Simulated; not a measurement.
# Fe3RhN (P1): convergence with k mesh

Aim: find how far k mesh must go before the results for Fe3RhN settle, at LDA. This setting moves, with any that are tied to it; all else stays.

Program: an electronic-structure code. These are calculated values, not measurements. Logs are shortened: lines on timing, memory, paths and dates and some standing lists are left out, and cuts for length are marked.

### Step 1. The cell of the first run

The typed cell holds 5 atoms: a = 3.839 Å, b = 3.839 Å, c = 3.839 Å, α = 90.00°, β = 90.00°, γ = 90.00°.

The cell comes from a database or a generator and needn't be the stable form of this composition.

The cell isn't the ideal one: atoms moved at random, drawn with an rms of 0.05 Å.

### Step 2. With k mesh 2 × 2 × 2

Contents of input.yaml:

```yaml
crystal:
  lattice:
    - [3.8394358033, 0.0, 0.0]
    - [0.0, 3.8394358033, 0.0]
    - [0.0, 0.0, 3.8394358033]
  atoms:
    - { symbol: Rh, position: [0.010161, -0.00627, 0.000966], spin: 0.6 }
    - { symbol: Fe, position: [0.499949, 0.010747, 0.507448], spin: 3.0 }
    - { symbol: Fe, position: [0.501237, 0.489557, 0.001195], spin: 3.0 }
    - { symbol: Fe, position: [-0.0052, 0.491838, 0.494557], spin: 3.0 }
    - { symbol: "N", position: [0.504997, 0.495538, 0.502305] }
hamiltonian:
  xc: lda
  pseudopotentials: { kind: paw }
magnetization:
  spin_polarized: true
kpoints:
  mp_grid: { grid: [2, 2, 2] }
scf:
  occupations: { method: fermi_dirac, width: 0.1 }
output:
  forces: true
  stress: true
  eigenvalues: true
```

Potentials or basis: built-in PAW.

Command:

```sh
dft run input.yaml --threads 2 --pin off --max-ram 5632MiB --backend cpu --events-out ev --progress --plain --runs-dir out
```

Log:

```text
Warning: RAYON_NUM_THREADS=2 ignored (pool sized by the plan → 2); use --threads N
Engine: dft, aarch64-unknown-linux-gnu
Pseudopotentials: kind: paw
Pseudopotential: Rh, paw, valence charge 17, recommended cutoff 420 eV (normal), Rh.paw
Pseudopotential: Fe, paw, valence charge 16, recommended cutoff 420 eV (normal), Fe.paw
Pseudopotential: N, paw, valence charge 5, recommended cutoff 420 eV (normal), N.paw
Functional definition: SPW92
  exchange = slater_x
  correlation = pw_c
Crystal: 5 atoms, lattice volume = 56.598 Å³
Basis set: ecut = 420 eV, 1141 PW (Γ)
Bands: 48, of which v1, the nominal top of the filled ones, is band 35 counted from 1 (34 counted from 0)
Symmetry: 1 space group operations
Space group: P1 (ITA 1), of the structure as read, at distance tolerance 3.8e-5 Å
Magnetic group: BNS 1.1 (UNI 1), of the structure as read, at distance tolerance 3.8e-5 Å
k-points: 8
Non-local potential: Rh, projectors of the file, l = 0: 3, l = 1: 2, l = 2: 2, l = 3: 1
Non-local potential: Fe, projectors of the file, l = 0: 3, l = 1: 2, l = 2: 3, l = 3: 1
Non-local potential: N, projectors of the file, l = 0: 2, l = 1: 2, l = 2: 1
PAW form: soft (Blöchl's): semilocal exchange-correlation on the pseudo side does not see the compensation charge
PAW frozen core: Rh, regenerated for the run's functional, and the local potential with it (the file was generated under x = pbe(κ = 0.804, μ = 0.2195149727645171), c = pbe(β = 0.06672455060314922))
PAW frozen core: Fe, regenerated for the run's functional, and the local potential with it (the file was generated under x = pbe(κ = 0.804, μ = 0.2195149727645171), c = pbe(β = 0.06672455060314922))
PAW frozen core: N, regenerated for the run's functional, and the local potential with it (the file was generated under x = pbe(κ = 0.804, μ = 0.2195149727645171), c = pbe(β = 0.06672455060314922))
PAW one-centre angular grid: Rh, 590 points (default); XC on 64 Gauss nodes
PAW one-centre angular grid: Fe, 590 points (default); XC on 64 Gauss nodes
PAW one-centre angular grid: N, 110 points (default); XC on 64 Gauss nodes
Initial density: superposition of atomic densities (chi_scale 0.1, normalization cell, long waves kept (reshape's long-wave potential 0.02 eV rms))
Starting moments: Σ|m| = 9.6 μB on 4 of 5 sites
Initial wavefunctions: pseudopotential atomic-orbital guess
Functional: x = slater, c = lda
SCF iter   1: F=—  HF=-19912.061395 eV  |F-HF|=—  |Δ(HF+E_count)|=         —  Δρ=4.80e-2 (↑4.80e-2 ↓4.39e-2)  dr2=3.04e0  dr2_m=1.63e-1  M=8.383 μB ∫|m|=8.516 μB  β_m=0.30  ethr=3.10e-3  ⟨swp⟩=5.9  Hψ=2503  notcnv=0  defer=1
[... 15 lines left out ...]
SCF iter  13: F=—  HF=-19912.159489 eV  |F-HF|=—  |Δ(HF+E_count)|=   1.78e-7  Δρ=6.52e-6 (↑6.52e-6 ↓3.83e-6)  dr2=3.83e-8  dr2_m=2.66e-9  M=8.421 μB ∫|m|=8.444 μB  β_m=0.93  ethr=1.27e-9  ⟨swp⟩=2.1  Hψ=1028  notcnv=0  defer=35
SCF iter  14: F=-19912.159489 eV  HF=-19912.159489 eV  |F-HF|=9.07e-8  |Δ(HF+E_count)|=   1.32e-8  Δρ=8.75e-6 (↑3.75e-6 ↓8.75e-6)  dr2=9.40e-8  dr2_m=4.01e-9  M=8.421 μB ∫|m|=8.444 μB  ethr=5.47e-11  ⟨swp⟩=7.3  Hψ=2794  notcnv=0
SCF 1 converged in 14 iterations: F = -19912.159489 eV  dr2 = 9.40e-8
SCF converged after 14 iterations
Magnetization: 8.4212 μB (39.2106 up, 30.7894 down)
Absolute magnetization: 8.4441 μB (∫|ρ↑−ρ↓|, with the PAW one-centre terms)
Spin contamination: 0.1239 ħ² per cell (⟨S²⟩ above its minimum at these occupations)
Per-site moments (μB) at R_I (Å): [(0.43289622816218426, 1.101534762237416), (2.2964037453270207, 0.7678809430984206), (2.3427110013250494, 0.7902048704256752), (2.315554804172955, 0.7758531388690081), (0.09096019356460439, 0.7678809430984206)]
Free energy (F): -19912.159489 eV
Harris-Foulkes:  -19912.159489 eV  (|F-HF|=9.07e-8)
Internal energy: -19911.942384 eV  (E = F + TS)
E sigma→0 (E₀):  -19912.050936 eV
Entropy (-TS):   -0.217104 eV (-43.421 meV/atom)
Fermi energy:    17.453661 eV
--- Per-component energies (eV) ---
  E_band       = -817.652974
  E_kinetic    = 1748.444302
  E_local      = -8468.635004  (includes V_loc(G=0)·N_el)
  E_nonlocal   = 1080.198412
  E_hartree    = 3407.219395
  E_xc         = -628.420945
  E_vxc        = -804.964458  (∫ρ·V_xc dr)
  E_paw        = -7498.249773  (= ΣΔE_a)
  E_vpaw       = -1187.133024  (= ΣTr[D̂ρ^β])
  E_aug_tail   = 0.003499  (compensation charges beyond the density's cutoff)
  E_ewald      = -9554.409403
  E_core_change = 1.907133  (= ΣΔE_core)
  E_smearing   = -0.217104  (= −TS)
  E_closure    = -0.000000  (closes the sum)
  Σ components = -19912.159489   (vs F -19912.159489, Δ=0.00e0)
--- Forces (eV/Å), atoms counted from 1 ---
  atom   1  Rh    -0.27519786     0.09009744     0.00454646
  atom   2  Fe     0.04230767    -1.19148397    -0.09353688
  atom   3  Fe     0.02109834     0.24944092     0.04380941
  atom   4  Fe     0.68140066     0.20722201     0.10821262
  atom   5  N     -0.46960209     0.64474802    -0.06302462
  max |Σ_I F_I| component: 2.44e-5 eV/Å
--- Stress (GPa, compression-positive) ---
      -15.632631       0.101518      -0.053486
        0.101518     -15.137636      -0.008580
       -0.053486      -0.008580     -15.873164
  P = ⅓ Tr σ = -15.5478 GPa (-155.478 kbar)
--- Band table (eV; the first three rows and the last of 16) ---
  k-point 0 ↑: bands = ["-70.4987", "-70.4694", "-70.4628", "-60.4927", "-37.1032", "-37.1021", "-37.1004", "-36.8211", "-36.8139", "-36.8119", "-36.8049", "-36.8005", "-36.7996", "-28.4530", "-28.4506", "-28.4497", "0.5093", "10.7674", "12.4637", "12.4920", "12.5551", "12.5720", "12.6935", "12.7771", "12.8706", "12.8992", "14.6183", "14.6217", "14.6306", "15.3662", "15.3786", "16.2593", "16.2725", "16.2774", "16.3151", "16.9698", "16.9779", "17.5661", "17.5700", "17.5732", "19.2958", "22.6913", "22.7048", "22.7097", "25.6436", "25.6508", "28.8140", "28.8198"]
  k-point 1 ↑: bands = ["-70.4851", "-70.4826", "-70.4631", "-60.4926", "-37.1073", "-37.0916", "-37.0723", "-36.8353", "-36.8289", "-36.8217", "-36.8052", "-36.7998", "-36.7978", "-28.4598", "-28.4533", "-28.4514", "1.0542", "9.6411", "11.5765", "11.5954", "12.5608", "13.0635", "13.3349", "13.4979", "13.7797", "14.0574", "14.0643", "15.1076", "15.2889", "15.3728", "15.3921", "15.6666", "15.7476", "15.8191", "16.2633", "16.4769", "16.6171", "16.6478", "16.6774", "17.5457", "19.5557", "20.8239", "24.0868", "24.0998", "25.0371", "27.4864", "28.3581", "28.3745"]
  k-point 2 ↑: bands = ["-70.4912", "-70.4707", "-70.4689", "-60.4926", "-37.0968", "-37.0934", "-37.0831", "-36.8287", "-36.8201", "-36.8132", "-36.8122", "-36.8091", "-36.8032", "-28.4614", "-28.4524", "-28.4507", "1.0518", "9.6633", "11.5745", "11.5802", "12.5551", "13.0718", "13.3448", "13.4644", "13.8258", "14.0445", "14.0499", "15.1276", "15.3228", "15.3771", "15.3833", "15.7175", "15.7321", "15.7645", "16.2591", "16.4644", "16.6060", "16.6140", "16.6885", "17.5468", "19.5282", "20.8641", "24.1039", "24.1107", "25.0464", "27.4856", "28.3465", "28.3575"]
  k-point 7 ↓: bands = ["-67.6326", "-67.6292", "-67.6269", "-60.1508", "-34.5089", "-34.2746", "-34.2659", "-34.1178", "-34.1159", "-34.1146", "-33.9864", "-33.9860", "-33.9825", "-28.1112", "-28.1093", "-28.1071", "2.5120", "9.9721", "9.9736", "9.9876", "14.3452", "14.4205", "14.4323", "14.4374", "15.9326", "15.9383", "16.8982", "16.9165", "16.9193", "17.5862", "17.5995", "17.6087", "18.3924", "18.4053", "18.4166", "18.8371", "18.8415", "18.8485", "18.8530", "18.8624", "21.1256", "21.1367", "21.1431", "24.1483", "27.5275", "28.1057", "28.1289", "28.1778"]
```

Run time: 3.9 s. Hardware: 2 threads of Arm Neoverse V2, shared host; peak memory 0.38 GiB.

Results:

```
Free energy            : -19912.1595 eV
Pressure               : -15.5 GPa
Largest force          : 1.196 eV/Å
Band gap on the k mesh : none (metal or under the smearing width)
Net moment             : 8.42 μB per cell
Absolute moment        : 8.44 μB per cell
Site moments           : Rh +0.43; Fe +2.30, +2.34, +2.32; N +0.09 μB
```

### Step 3. With k mesh 3 × 3 × 3

Changes to input.yaml since step 2:

```diff
@@ -17,3 +17,3 @@
 kpoints:
-  mp_grid: { grid: [2, 2, 2] }
+  mp_grid: { grid: [3, 3, 3] }
 scf:
```

Potentials or basis: built-in PAW.

Command:

```sh
dft run input.yaml --threads 2 --pin off --max-ram 5632MiB --backend cpu --events-out ev --progress --plain --runs-dir out
```

Run time: 8.8 s. Hardware: 2 threads of Arm Neoverse V2, shared host; peak memory 0.38 GiB.

What came out:

```yaml
Free_energy: -19912.7459 eV
Pressure: -19.9 GPa
Largest_force: 1.169 eV/Å
Band_gap_on_the_k_mesh: none (metal or under the smearing width)
Net_moment: 7.59 μB per cell
Absolute_moment: 7.78 μB per cell
Site_moments: Rh +0.65; Fe +2.08, +2.12, +2.09; N +0.06 μB
```

### Step 4. With k mesh 4 × 4 × 4

Changes to input.yaml since step 3:

```diff
@@ -17,3 +17,3 @@
 kpoints:
-  mp_grid: { grid: [3, 3, 3] }
+  mp_grid: { grid: [4, 4, 4] }
 scf:
```

Command:

```sh
dft run input.yaml --threads 2 --pin off --max-ram 5632MiB --backend cpu --events-out ev --progress --plain --runs-dir out
```

It took 18 s on 2 threads of Arm Neoverse V2, shared host; peak memory 0.43 GiB.

What came out:

* Free energy: -19912.7364 eV
* Pressure: -17.3 GPa
* Largest force: 1.242 eV/Å
* Band gap on the k mesh: none (metal or under the smearing width)
* Net moment: 8.35 μB per cell
* Absolute moment: 8.47 μB per cell
* Site moments: Rh +0.85; Fe +2.23, +2.27, +2.24; N +0.03 μB

### Step 5. With k mesh 5 × 5 × 5

Changes to input.yaml since step 4:

```diff
@@ -17,3 +17,3 @@
 kpoints:
-  mp_grid: { grid: [4, 4, 4] }
+  mp_grid: { grid: [5, 5, 5] }
 scf:
```

Command:

```sh
dft run input.yaml --threads 2 --pin off --max-ram 5632MiB --backend cpu --events-out ev --progress --plain --runs-dir out
```

Run time: 34 s. Hardware: 2 threads of Arm Neoverse V2, shared host; peak memory 0.5 GiB.

Results:

```
Free energy            : -19912.7305 eV
Pressure               : -18.6 GPa
Largest force          : 1.147 eV/Å
Band gap on the k mesh : none (metal or under the smearing width)
Net moment             : 7.92 μB per cell
Absolute moment        : 8.10 μB per cell
Site moments           : Rh +0.77; Fe +2.15, +2.19, +2.17; N +0.02 μB
```

### Step 6. With k mesh 6 × 6 × 6

Changes to input.yaml since step 5:

```diff
@@ -17,3 +17,3 @@
 kpoints:
-  mp_grid: { grid: [5, 5, 5] }
+  mp_grid: { grid: [6, 6, 6] }
 scf:
```

Potentials or basis: built-in PAW.

Command:

```sh
dft run input.yaml --threads 2 --pin off --max-ram 5632MiB --backend cpu --events-out ev --progress --plain --runs-dir out
```

Wall time 56 s (2 threads of Arm Neoverse V2, shared host); peak memory 0.65 GiB.

The run converged. Its results:

```
Free energy            : -19912.7076 eV
Pressure               : -18.4 GPa
Largest force          : 1.148 eV/Å
Band gap on the k mesh : none (metal or under the smearing width)
Net moment             : 7.99 μB per cell
Absolute moment        : 8.14 μB per cell
Site moments           : Rh +0.79; Fe +2.15, +2.20, +2.17; N +0.01 μB
```

### Step 7. With k mesh 8 × 8 × 8

Changes to input.yaml since step 6:

```diff
@@ -17,3 +17,3 @@
 kpoints:
-  mp_grid: { grid: [6, 6, 6] }
+  mp_grid: { grid: [8, 8, 8] }
 scf:
```

Command:

```sh
dft run input.yaml --threads 2 --pin off --max-ram 5632MiB --backend cpu --events-out ev --progress --plain --runs-dir out
```

It took 2.2 min on 2 threads of Arm Neoverse V2, shared host; peak memory 1.1 GiB.

Results (log left out):

```
Free energy            : -19912.7058 eV
Pressure               : -18.5 GPa
Largest force          : 1.134 eV/Å
Band gap on the k mesh : none (metal or under the smearing width)
Net moment             : 7.95 μB per cell
Absolute moment        : 8.11 μB per cell
Site moments           : Rh +0.79; Fe +2.15, +2.19, +2.17; N +0.01 μB
```

### Step 8. With k mesh 10 × 10 × 10

Changes to input.yaml since step 7:

```diff
@@ -17,3 +17,3 @@
 kpoints:
-  mp_grid: { grid: [8, 8, 8] }
+  mp_grid: { grid: [10, 10, 10] }
 scf:
```

Command:

```sh
dft run input.yaml --threads 2 --pin off --max-ram 5632MiB --backend cpu --events-out ev --progress --plain --runs-dir out
```

Wall time 4.3 min (2 threads of Arm Neoverse V2, shared host); peak memory 1.9 GiB.

The run converged. Its results:

- Free energy: -19912.7045 eV
- Pressure: -18.7 GPa
- Largest force: 1.125 eV/Å
- Band gap on the k mesh: none (metal or under the smearing width)
- Net moment: 7.91 μB per cell
- Absolute moment: 8.08 μB per cell
- Site moments: Rh +0.78; Fe +2.14, +2.18, +2.16; N +0.01 μB

### Step 9. With k mesh 11 × 11 × 11

Changes to input.yaml since step 8:

```diff
@@ -17,3 +17,3 @@
 kpoints:
-  mp_grid: { grid: [10, 10, 10] }
+  mp_grid: { grid: [11, 11, 11] }
 scf:
```

Potentials or basis: built-in PAW.

Command:

```sh
dft run input.yaml --threads 2 --pin off --max-ram 5632MiB --backend cpu --events-out ev --progress --plain --runs-dir out
```

It took 5.7 min on 2 threads of Arm Neoverse V2, shared host; peak memory 2.4 GiB.

The run converged. Its results:

```yaml
Free_energy: -19912.7047 eV
Pressure: -18.7 GPa
Largest_force: 1.121 eV/Å
Band_gap_on_the_k_mesh: none (metal or under the smearing width)
Net_moment: 7.89 μB per cell
Absolute_moment: 8.06 μB per cell
Site_moments: Rh +0.78; Fe +2.13, +2.18, +2.15; N +0.01 μB
```

### Step 10. Summary

| k mesh | energy less the tightest run, at zero smearing (meV/atom) | pressure (GPa) | largest force (eV/Å) | absolute moment (μB) | SCF cycles | CPU time (s) | peak memory (GiB) |
| --- | --- | --- | --- | --- | --- | --- | --- |
| 2 × 2 × 2 | 111.39 | -15.55 | 1.196 | 8.44 | 14 | 7.3 | 0.38 |
| 3 × 3 × 3 | -8.01 | -19.88 | 1.169 | 7.78 | 15 | 17 | 0.38 |
| 4 × 4 × 4 | -9.60 | -17.35 | 1.242 | 8.47 | 14 | 35 | 0.43 |
| 5 × 5 × 5 | -6.72 | -18.62 | 1.147 | 8.10 | 14 | 65 | 0.5 |
| 6 × 6 × 6 | -1.52 | -18.43 | 1.148 | 8.14 | 14 | 110 | 0.65 |
| 8 × 8 × 8 | -0.52 | -18.54 | 1.134 | 8.11 | 14 | 260 | 1.1 |
| 10 × 10 × 10 | 0.01 | -18.66 | 1.125 | 8.08 | 14 | 500 | 1.9 |
| 11 × 11 × 11 | 0.00 | -18.73 | 1.121 | 8.06 | 14 | 670 | 2.4 |

Against the tightest run, the energy stays within 1 meV/atom from 8 × 8 × 8 on; the pressure stays within 0.1 GPa from 10 × 10 × 10 on; the largest force stays within 0.005 eV/Å from 10 × 10 × 10 on. Not settled before the last step: the absolute moment (to 0.02 μB). Meshes of other sizes hit other points, so gaps and Fermi surfaces needn't settle smoothly. The tightest run that finished is the yardstick and may itself not be fully converged.

Caveats: only a ferromagnetic start was run, and an antiferromagnetic order may lie lower in energy; the PAW data sets come from PBE, with cores solved anew for the run's functional, which leaves a small shift of forces and pressure.
